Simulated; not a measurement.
Squeezing and stretching Ta5Si3

Reference cell: a structure deposited in the COD, its atoms then relaxed with PBE in this cell.

Space group I4/mcm (No. 140); a = 6.5170, c = 11.8730 Å.

| site | Wyckoff | site symmetry | x | y | z |
| --- | --- | --- | --- | --- | --- |
| Ta1 | 16l | ..m | 0.1646 | 0.6646 | 0.1503 |
| Ta9 | 4c | 4/m.. | 0.0000 | 0.0000 | 0.0000 |
| Si11 | 4a | 422 | 0.0000 | 0.0000 | 0.2500 |
| Si13 | 8h | m.2m | 0.8699 | 0.3699 | 0.5000 |

One atom of each set is listed; the run and its k-mesh use a cell of 16 atoms with edges of 7.52, 7.52, 7.52 Å.

The numbers come from a DFT calculation (PBE, plane waves and PAW, scalar-relativistic, 420 eV cutoff, Γ-centred 8×8×8 k-points, Fermi–Dirac smearing 0.05 eV).

The cell is scaled uniformly, and the ions relax again at each size.

```
V/V₀  pressure (GPa)
0.94            20.0
0.96            14.1
0.98             8.7
1.00               ?
1.02            -0.6
1.04            -4.6
1.06            -8.1
```

**Question.** Estimate the row at V/V₀ = 1.00, the equilibrium volume and the bulk modulus.

**Answer.** pressure (GPa): 3.8. Worked: a parabola in ln(V/V₀) through the other 6 rows gives 3.8 GPa there. It crosses zero pressure at V/V₀ = 1.017, the equilibrium volume of this functional, where the bulk modulus is B = −dP/d ln V = 216 GPa. The shape of the cell is held, so in this non-cubic crystal both values are those of uniform scaling, and B is an upper bound to the hydrostatic one.

Time and hardware: 7 timed runs behind this (inputs of 16 atoms) needed 45 to 88 s of wall time each (median 54 s), on 4 threads of Intel Xeon Platinum 8488C (Sapphire Rapids). Launch command: `dft run input.yaml --threads 4 --pin off --max-ram 8192MiB --backend cpu --events-out ev --progress --plain --runs-dir out`. The hosts were shared, and the program was a development build.
